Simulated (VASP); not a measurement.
## SiGe under changes of volume

One of the cells (21.223 Å³/atom); the others are scaled copies at fixed shape and fractional positions:

```
Ge Si
1.0
     3.90117    0.00000    0.00000
    -1.95058    3.37851    0.00000
     0.00000    0.00000    6.44092
Ge Si
2 2
Direct
  0.33333 0.66667 0.00044
  0.66667 0.33333 0.50044
  0.33333 0.66667 0.37456
  0.66667 0.33333 0.87456
```

The cell comes from a database or a generator and needn't be the stable form of this composition.

```yaml
Program: VASP 6.6.1
Functional: PBEsol
Potentials_or_basis: VASP PAW PBE potentials, release 64 (Ge_d, Si)
Cutoff: 520 eV
k_mesh: 8 × 8 × 4
Occupations: gaussian, width 0.02 eV
Spin: no spin polarisation
```

```tsv
volume (Å³/atom)	energy over the lowest point (meV/atom)	pressure (GPa)	gap on the mesh (eV)	largest force (eV/Å)
20.374	?	?	?	?
20.799	2.23	1.7	0.31	0.004
21.223	0.00	0.0	0.34	0.003
21.648	2.07	-1.5	0.35	0.010
22.072	7.99	-2.9	0.30	0.017
```

Question: What does the run at 20.374 Å³/atom give?

Answer: Energy over the lowest point 9.26 meV/atom; pressure 3.6 GPa; gap on the mesh 0.27 eV; largest force 0.013 eV/Å.

Worked out: A Birch-Murnaghan fit of order 2 (a polynomial in V^(-2/3)) to the other rows has its minimum at 21.22 Å³/atom with B0 = V·E''(V) = 81 GPa at fixed shape and positions, which overstates the stiffness. It gives 9.20 meV/atom at 20.374 Å³/atom, against the run's 9.26, and -dE/dV = 3.6 GPa, against 3.6. A parabola through the other rows of the gap, of slope 5.03 eV per unit of ln V there, extrapolates to 0.23 eV, against the run's 0.27.

Energies are extrapolated to zero smearing.

Caveats: the PAW data sets were made with another functional, which shifts forces and pressure a little.

A mesh can miss the band edges. Spin-orbit coupling on Ge is left out.

Time and hardware: 5 timed runs behind this (PBEsol equation of state; inputs of 4 atoms) needed 45 to 48 s of wall time each (median 47 s), on 2 MPI ranks of Intel Xeon Platinum 8375C (Ice Lake). Launch command: `mpirun -np 2 vasp_std > vasp.out`. The hosts were shared with other jobs, which can slow a run.
